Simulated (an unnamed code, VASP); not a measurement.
# Si18PN23 (P_N): VASP beside the unnamed code

Wanted: the spread between two codes on one cell, functional and k mesh. The cell is taken from a series of runs on this material, whose earlier steps may have relaxed, scaled, displaced or heated it; both programs get it as it stands.

Method: plane waves, with VASP 6.6.1 beside it; PBE, in the unnamed code.

## 1. The structure

The cell holds 42 atoms: 18 Si, 23 N and 1 P. Its edges and angles: a = 7.664 Å, b = 7.664 Å, c = 8.779 Å, α = 90.0°, β = 90.0°, γ = 120.0°. It derives from Si3N4 (Si3N4 (P6_3/m)). Nearest the centre at fractional (0.670, 0.701, 0.417): P42 at 0.45 Å, Si5 at 1.94 Å, Si11 at 1.95 Å, Si9 at 2.15 Å, N26 at 2.85 Å, N33 at 2.86 Å, N21 at 2.92 Å, N29 at 2.93 Å.

Structure file:

```xyz
42
Lattice="7.6639 0.0000 0.0000 -3.8320 6.6372 0.0000 0.0000 0.0000 8.7788" Properties=species:S:1:pos:R:3 pbc="T T T"
Si   -1.3911    5.5217    2.1894
Si    2.1928    1.5370    0.7293
Si    4.0541    3.9545    0.7326
Si   -0.2328    2.7126    2.1794
Si    1.5269    5.1480    2.0246
Si    5.1937    1.2071    0.7226
Si   -1.3919    5.5218    5.1408
Si    2.2187    1.6003    3.6658
Si    4.3945    3.7343    3.6651
Si   -0.2327    2.7129    5.1507
Si    1.5263    5.1493    5.3043
Si    5.2840    1.0587    3.6653
Si   -1.3802    5.4859    8.0545
Si    2.1923    1.5371    6.6026
Si    4.0539    3.9552    6.5983
Si   -0.2296    2.7242    8.0545
Si    1.6071    5.1448    8.0540
Si    5.1934    1.2078    6.6086
N    -0.0432    4.4446    2.1222
N     3.7935    2.2353    0.7458
N     4.9472    4.3996    2.1604
N    -1.4155    6.4539    0.7233
N     2.4725    4.6815    0.6708
N     1.3079    1.8966    2.1736
N    -1.0560    2.2225    0.7232
N     5.2892    0.2177    2.1515
N    -0.0435    4.4453    5.2061
N     3.9181    2.0686    3.6647
N     4.9465    4.3995    5.1700
N    -1.4275    6.4559    3.6655
N     1.3073    1.8962    5.1576
N    -1.0689    2.2545    3.6652
N     5.2883    0.2181    5.1788
N     0.0154    4.4498    8.0542
N     3.7930    2.2358    6.5848
N     4.8786    4.4437    8.0548
N    -1.4164    6.4540    6.6077
N     2.4731    4.6842    6.6584
N     1.3523    1.9964    8.0552
N    -1.0563    2.2234    6.6072
N     5.2163    0.2375    8.0544
P     2.3596    4.2064    3.6652
```

## 2. VASP: single point, PBE

A single point takes one fixed geometry, so differences don't come from the geometry; what else differs is listed under the comparison.

Lines of VASP's logs that name or quote its potential files are left out.

INCAR

```
SYSTEM = Si18PN23
PREC = Accurate
ENCUT = 520
EDIFF = 1E-06
NELM = 120
ISMEAR = 0
SIGMA = 0.01
LREAL = Auto
ALGO = Normal
GGA = PE
NBANDS = 128
LORBIT = 11
LWAVE = .FALSE.
LCHARG = .FALSE.
ISIF = 2
ISYM = 0
LASPH = .TRUE.
GGA_COMPAT = .FALSE.
EFERMI = MIDGAP
NCORE = 2
```

POSCAR

```
Si18PN23
1.0
    7.6639217114      0.0000000000      0.0000000000
   -3.8319608557      6.6371508947      0.0000000000
    0.0000000000      0.0000000000      8.7788177005
Si N P
18 23 1
Direct
    0.2344617123      0.8319405063      0.2493995280
    0.4019090060      0.2315818396      0.0830705064
    0.8268863426      0.5958140584      0.0834507976
    0.1739703360      0.4086959802      0.2482578583
    0.5870475203      0.7756364751      0.2306253805
    0.7686119622      0.1818695838      0.0823078593
    0.2343593856      0.8319507424      0.5855866539
    0.4100655346      0.2411194290      0.4175714101
    0.8547178431      0.5626413020      0.4174921468
    0.1740117530      0.4087444277      0.5867164839
    0.5870662299      0.7758290762      0.6042207170
    0.7692191767      0.1595151180      0.4175133319
    0.2331807602      0.8265370512      0.9174909240
    0.4018518581      0.2315843741      0.7521112293
    0.8269152309      0.5959110935      0.7516151990
    0.1752627939      0.4104462746      0.9174964717
    0.5972690887      0.7751525930      0.9174334851
    0.7686216753      0.1819702369      0.7527842103
    0.3291880813      0.6696600057      0.2417424025
    0.6633800474      0.3367900224      0.0849535593
    0.9769584209      0.6628707522      0.2460927190
    0.3015000794      0.9723902903      0.0823969195
    0.6752936839      0.7053495102      0.0764096434
    0.3135330239      0.2857552600      0.2475941391
    0.0296417519      0.3348645458      0.0823782737
    0.7065387803      0.0328017861      0.2450762651
    0.3291989866      0.6697568320      0.5930351333
    0.6670778844      0.3116646545      0.4174461301
    0.9768536816      0.6628609592      0.5889158446
    0.3000816763      0.9726938464      0.4175435269
    0.3134289106      0.2856881614      0.5875029967
    0.0303701658      0.3396821749      0.4175050615
    0.7064524715      0.0328659238      0.5899180280
    0.3372282804      0.6704319360      0.9174592433
    0.6633456653      0.3368674707      0.7500773586
    0.9713295913      0.6695201283      0.9175324239
    0.3013980763      0.9724125270      0.7526873499
    0.6755738270      0.7057601480      0.7584634369
    0.3268390444      0.3007873686      0.9175753223
    0.0296734748      0.3349955786      0.7526271929
    0.6985280621      0.0357820251      0.9174767691
    0.6247679800      0.6337644394      0.4175082735
```

KPOINTS

```
Points of the shifted mesh
1
Reciprocal
 0.2500000000  0.2500000000  0.2500000000 1
```

Potentials, in the order of the species: Si, N and P (PBE family, release 64).

Started as:

```bash
$ mpirun -np 8 vasp_std
```

Numbers of over 12 decimals in the logs are rounded to 6 here.

Log:

```text
[banner, memory and clock lines left out]
running    8 mpi-ranks, on    1 nodes
[...]
LDA part: xc-table for (Slater+PW92), standard interpolation
 POSCAR, INCAR and KPOINTS ok, starting setup
[...]
entering main loop
       N       E                     dE             d eps       ncg     rms          rms(c)
DAV:   1     0.922799489453E+03    0.92280E+03   -0.95065E+04   256   0.139E+03
DAV:   2    -0.296446792536E+03   -0.12192E+04   -0.11715E+04   312   0.295E+02
DAV:   3    -0.382112248678E+03   -0.85665E+02   -0.84903E+02   312   0.811E+01
DAV:   4    -0.383985287746E+03   -0.18730E+01   -0.18632E+01   312   0.125E+01
[...]
DAV:  14    -0.335751622145E+03   -0.27560E-04   -0.60285E-05   320   0.280E-02    0.165E-02
DAV:  15    -0.335751636974E+03   -0.14830E-04   -0.26125E-05   288   0.140E-02    0.921E-03
DAV:  16    -0.335751637926E+03   -0.95224E-06   -0.16374E-06   232   0.379E-03
   1 F= -.33575164E+03 E0= -.33575164E+03  d E =0.000000E+00
```

Hardware: 8 MPI ranks of Intel Xeon 6975P-C (Granite Rapids), shared host.

Parts of OUTCAR (step 2):

```text
  Total       19.6800092     17.4376725     22.0887099     -5.3328353     -0.0535461      0.0027733
  in kB       70.6101440     62.5648368     79.2523504    -19.1337447     -0.1921187      0.0099502
  external PRESSURE =      70.8091104 kB  Pullay stress =       0.0000000 kB

 POSITION                                       TOTAL-FORCE (eV/Angst)
 -----------------------------------------------------------------------------------
     -1.39107      5.52171      2.18943        -0.003456     -0.002324     -0.002332
      2.19279      1.53704      0.72926         0.003097     -0.002421     -0.000455
      4.05406      3.95451      0.73260        -0.007425      0.002088      0.001231
     -0.23281      2.71258      2.17941         0.000352      0.001086     -0.002781
      1.52688      5.14802      2.02462         0.021796     -0.011771      0.033598
      5.19366      1.20710      0.72257         0.000217      0.003016     -0.001421
     -1.39189      5.52178      5.14076        -0.002654     -0.001341      0.003580
      2.21875      1.60035      3.66578         0.003638     -0.012873      0.000629
      4.39447      3.73434      3.66509        -0.045833      0.016038      0.000988
     -0.23268      2.71290      5.15068         0.003129     -0.000299      0.003957
      1.52628      5.14929      5.30434         0.020431     -0.014401     -0.031919
      5.28398      1.05873      3.66527        -0.000198     -0.004808      0.000336
     -1.38018      5.48585      8.05449         0.000585     -0.002139     -0.002774
      2.19234      1.53706      6.60265         0.001147     -0.001639      0.000450
[...]
-----------------------------------------------------------------------------------
    total drift:                               -0.018024      0.012671     -0.007882

  FREE ENERGIE OF THE ION-ELECTRON SYSTEM (eV)
  ---------------------------------------------------
  free  energy   TOTEN  =      -335.7516379265 eV

  energy  without entropy=     -335.7516379265  energy(sigma->0) =     -335.75163793

[... 3 further parts left out ...]
[key lines of the parts left out:]
E-fermi :   9.2364
```

The run ends at a pressure of 7.08 GPa, with forces up to 0.049 eV/Å.

## 3. The unnamed code: single point, PBE

The unnamed code runs on its NC files.

The same cell, functional and mesh now go to the unnamed code.

input.yaml

```yaml
crystal:
  checkpoint: "../q0.relax.run"
  host: checkpoint
basis:
  ecutwfc: 1000
  xc_grid: 2
hamiltonian:
  xc: pbe
  pseudopotentials: { kind: nc }
kpoints:
  mp_grid: { grid: [1, 1, 1], shift: [0.25, 0.25, 0.25] }
scf:
  occupations: { method: fixed }
  max_iter: 100
output:
  forces: true
  charged_corrections:
    epsilon: [4.31, 4.31, 4.39]
    static_epsilon: [8.32, 8.32, 8.28]
    defect_position: [0.669992, 0.700828, 0.416667]
  eigenvalues: true
checkpoint:
  write: "../q0.fnc.run"
  compress: false
  write_wavefunctions: false
  write_every: 100000
```

Started as:

```bash
$ dft run input.yaml --threads 4 --pin off --max-ram 9420MiB --backend cpu --events-out ev --progress --plain --runs-dir out
```

Log:

```text
Warning: basis.ecutwfc = 1000 eV is below the records' recommended 1240 eV, and the density's cutoff is lower with it unless basis.ecutrho_ratio is high enough to keep the records' density cutoff: compare with a run at a higher cutoff
crystal.checkpoint: the structure is that of <dir>, a `relax` run, at its step 9: its result, under pbe at a charge of 0 e; 42 atoms read, 0 with a starting moment; no density is read with it (checkpoint.read); crystal.structure_sha256 for this input is
Engine: dft, aarch64-unknown-linux-gnu
Pseudopotentials: kind: nc
Pseudopotential: Si, nc, valence charge 4, recommended cutoff 489.804952 eV (normal), Si.nc.paw
Pseudopotential: N, nc, valence charge 5, recommended cutoff 1240 eV (normal), N.nc.paw
Pseudopotential: P, nc, valence charge 5, recommended cutoff 598.650497 eV (normal), P.nc.paw
Functional definition: PBE
  parameter kappa = 0.804
  parameter beta = 0.066725
  exchange = pbe_x(kappa = kappa, mu = beta*pi^2/3)
  correlation = pbe_c(beta = beta)
Crystal: 42 atoms, lattice volume = 446.549 Å³
Basis set: ecut = 1000 eV, 32013 PW (Γ), exchange–correlation on 160×160×192 points (8 copies of the dense FFT grid, shifted against one another)
Bands: 138, of which v1, the nominal top of the filled ones, is band 96 counted from 1 (95 counted from 0)
Symmetry: 1 space group operations
Space group: P1 (ITA 1), of the structure as read, at distance tolerance 7.6e-5 Å
k-points: 1
Non-local potential: Si, projectors of the file, l = 0: 2, l = 1: 2, l = 2: 2
Non-local potential: N, projectors of the file, l = 0: 2, l = 1: 2
Non-local potential: P, projectors of the file, l = 0: 2, l = 1: 2, l = 2: 2
Initial density: superposition of atomic densities (chi_scale 0.1, normalization cell, long waves kept (reshape's long-wave potential 0.30 eV rms))
Initial wavefunctions: pseudopotential atomic-orbital guess
Functional: x = pbe(κ = 0.804, μ = 0.219515), c = pbe(β = 0.066725)
SCF iter   1: F=—  HF=-9106.719958 eV  |F-HF|=—  |Δ(HF+E_count)|=         —  Δρ=1.55e-1  dr2=1.09e2  ethr=3.10e-3  ⟨swp⟩=6.0  Hψ=540  notcnv=0  defer=40
preconditioner: auto → Resta (q_TF=auto, 2.370 Å⁻¹)  ε∞=3.6  [insulator: Δε(μ)=4.983 eV  Ē_g=15.085 eV  n_scr=96 (ndim 8)  ℏωp=24.3 eV  f_vac=0.011  ε∞_Penn≈3.6]
SCF iter   2: F=—  HF=-9075.000247 eV  |F-HF|=—  |Δ(HF+E_count)|=    3.17e1  Δρ=4.66e-2  dr2=7.21e0  ethr=3.10e-3  ⟨swp⟩=5.0  Hψ=354  notcnv=0  defer=40
SCF iter   3: F=—  HF=-9073.936193 eV  |F-HF|=—  |Δ(HF+E_count)|=    1.06e0  Δρ=2.28e-2  dr2=1.55e0  ethr=3.10e-3  ⟨swp⟩=4.0  Hψ=184  notcnv=0  defer=12
automatic band count: iteration 3 solves 111 bands in place of 138: the levels show a gap, and the empty bands left out lie too high to hold charge; the band table lists the bands solved (type scf.n_extra_bands for more)
SCF iter   4: F=—  HF=-9073.849138 eV  |F-HF|=—  |Δ(HF+E_count)|=   8.71e-2  Δρ=2.51e-3  dr2=3.41e-2  ethr=8.06e-4  ⟨swp⟩=5.0  Hψ=213  notcnv=0  defer=12
SCF iter   5: F=—  HF=-9073.868354 eV  |F-HF|=—  |Δ(HF+E_count)|=   1.92e-2  Δρ=1.68e-3  dr2=1.21e-2  ethr=1.78e-5  ⟨swp⟩=3.0  Hψ=202  notcnv=0  defer=13
SCF iter   6: F=—  HF=-9073.869000 eV  |F-HF|=—  |Δ(HF+E_count)|=   6.46e-4  Δρ=4.84e-4  dr2=1.29e-3  ethr=6.31e-6  ⟨swp⟩=3.0  Hψ=196  notcnv=0  defer=13
SCF iter   7: F=—  HF=-9073.870337 eV  |F-HF|=—  |Δ(HF+E_count)|=   1.34e-3  Δρ=1.21e-4  dr2=9.96e-5  ethr=6.74e-7  ⟨swp⟩=2.0  Hψ=200  notcnv=0  defer=13
SCF iter   8: F=—  HF=-9073.871008 eV  |F-HF|=—  |Δ(HF+E_count)|=   6.71e-4  Δρ=8.76e-5  dr2=3.26e-5  ethr=5.18e-8  ⟨swp⟩=2.0  Hψ=207  notcnv=0  defer=13
SCF iter   9: F=—  HF=-9073.871017 eV  |F-HF|=—  |Δ(HF+E_count)|=   8.89e-6  Δρ=1.43e-5  dr2=9.37e-7  ethr=1.70e-8  ⟨swp⟩=2.0  Hψ=197  notcnv=0  defer=13
SCF iter  10: F=-9073.871018 eV  HF=-9073.871018 eV  |F-HF|=4.22e-8  |Δ(HF+E_count)|=   1.03e-6  Δρ=3.91e-6  dr2=6.85e-8  ethr=5.21e-11  ⟨swp⟩=19.0  Hψ=753  notcnv=0
SCF 1 converged in 10 iterations: F = -9073.871018 eV  dr2 = 6.85e-8
SCF converged after 10 iterations
Free energy (F): -9073.871018 eV
Harris-Foulkes:  -9073.871018 eV  (|F-HF|=4.22e-8)
Internal energy: -9073.871018 eV  (E = F + TS)
E sigma→0 (E₀):  -9073.871018 eV
Fermi energy:    8.712633 eV
--- Per-component energies (eV) ---
  E_band       = 203.706151
  E_kinetic    = 5667.030937
  E_local      = -6647.474063  (includes V_loc(G=0)·N_el)
  E_nonlocal   = -25.653126
  E_hartree    = 2165.569352
  E_xc         = -3112.522030
  E_vxc        = -3121.336822  (∫ρ·V_xc dr)
  E_ewald      = -7120.822088
  E_smearing   = -0.000000  (= −TS)
  E_closure    = -0.000000  (closes the sum)
  Σ components = -9073.871018   (vs F -9073.871018, Δ=0.00e0)
--- Forces (eV/Å), atoms counted from 1 ---
  atom   1  Si     0.00217972     0.01037717     0.00343933
  atom   2  Si    -0.00010559     0.00687455    -0.00138905
  atom   3  Si    -0.00043015     0.00073665     0.00299443
  atom   4  Si    -0.00100192     0.00020634     0.00252652
  atom   5  Si     0.02216907    -0.02294381     0.03695126
  atom   6  Si    -0.00357358     0.00043598    -0.00320784
  atom   7  N      0.00477349     0.00104581     0.00030699
  atom   8  N     -0.00488978    -0.00422678     0.00069775
  atom   9  N      0.00683621    -0.00698336     0.01121093
  atom  10  N      0.00190496     0.00281837     0.00361567
  atom  11  N      0.00265699    -0.00124521     0.00935822
  atom  12  N      0.00066993     0.00380237     0.00760892
  atom  13  N     -0.00841937     0.00070466     0.00131508
  atom  14  N      0.00175145    -0.00909145     0.00619132
  atom  15  Si     0.00244403     0.00998394    -0.00250431
  atom  16  Si    -0.00301096     0.01558717     0.00081971
  atom  17  Si    -0.03440011     0.01181653     0.00062304
  atom  18  Si    -0.00063552     0.00055178    -0.00135602
  atom  19  Si     0.02140253    -0.02236283    -0.03608290
  atom  20  Si     0.01294050    -0.01124466     0.00084315
  atom  21  N      0.00510254     0.00075449    -0.00104919
  atom  22  N     -0.01044814     0.01242501    -0.00016928
  atom  23  N      0.00678728    -0.00719444    -0.01175302
  atom  24  N      0.00151088    -0.00062512    -0.00146070
[...]
atom  35  N      0.00840065    -0.00004728    -0.00014493
  atom  36  N     -0.00494415    -0.00357474     0.00027636
  atom  37  N      0.00596594     0.00198696     0.00084384
  atom  38  N      0.00137962     0.00290874    -0.00290502
  atom  39  N      0.00290635    -0.00137458    -0.00970312
  atom  40  N     -0.00162735     0.00336609     0.00117440
  atom  41  N     -0.00857706     0.00061156    -0.00146491
  atom  42  N     -0.00200428    -0.01403657     0.00073802
  max |Σ_I F_I| component: 1.81e-5 eV/Å
--- Band table (eV) ---
  k-point 0: bands = [... 92 lower, 7.6283, 7.7318, 7.9333, 8.7126, 12.7377, 12.8273, 12.9027, 13.0965, ... 11 higher]
```

Wall time 12 s (4 threads of Arm Neoverse V1, shared host); peak memory 1.4 GiB.

In the SCF lines HF is the Harris–Foulkes energy and dr2 the Hartree energy of the density residual, in eV; the loop may stop once dr2 is under the threshold and the program's other checks hold. Hψ counts applications of the Hamiltonian.

## 4. Differences

Known differences besides the potentials themselves: fixed occupations in the unnamed code, narrow Gaussian smearing in VASP; the cutoff is 1000 eV in the unnamed code and 520 eV in VASP (PREC = Accurate, projectors in real space); the unnamed code's log warns that its cutoff lies below the recommended one. Total energies have different zeros and are not compared.

The two programs side by side:

```tsv
quantity	unnamed code	VASP	difference
gap on the k mesh (eV)	4.025	4.036	-0.011
```

The largest component of a force difference here is 28 meV/Å. A gap on the mesh is an upper bound, since the band edges may lie between its points.

## 5. Summary of results

| Quantity | Value |
| --- | --- |
| difference in gap on the k mesh (single point, PBE) | -0.011 eV |

**Reading.** The difference in gap on the k mesh is -0.011 eV (single point, PBE), within the 0.08 eV picked in this series as the mark of a large difference. 3 further pairs of this series are not shown here. Such differences can come from data sets, numerical settings and the points named under the comparisons, not from the functional's error against experiment.

[Lines on the potential files, build, host, timing and source positions are cut from VASP's logs without a mark.]

[Logs are printed without paths, hosts, clocks, repeated set-up lines and the standing remarks that a program may print on its own settings, such as how far it seeks lower states.]

[Hosts, paths, dates, database ids (printed as entryN), source tags and the programs' standing remarks are cut or masked in the printed files.]

[VASP runs that did not converge can be left out without a line of their own.]
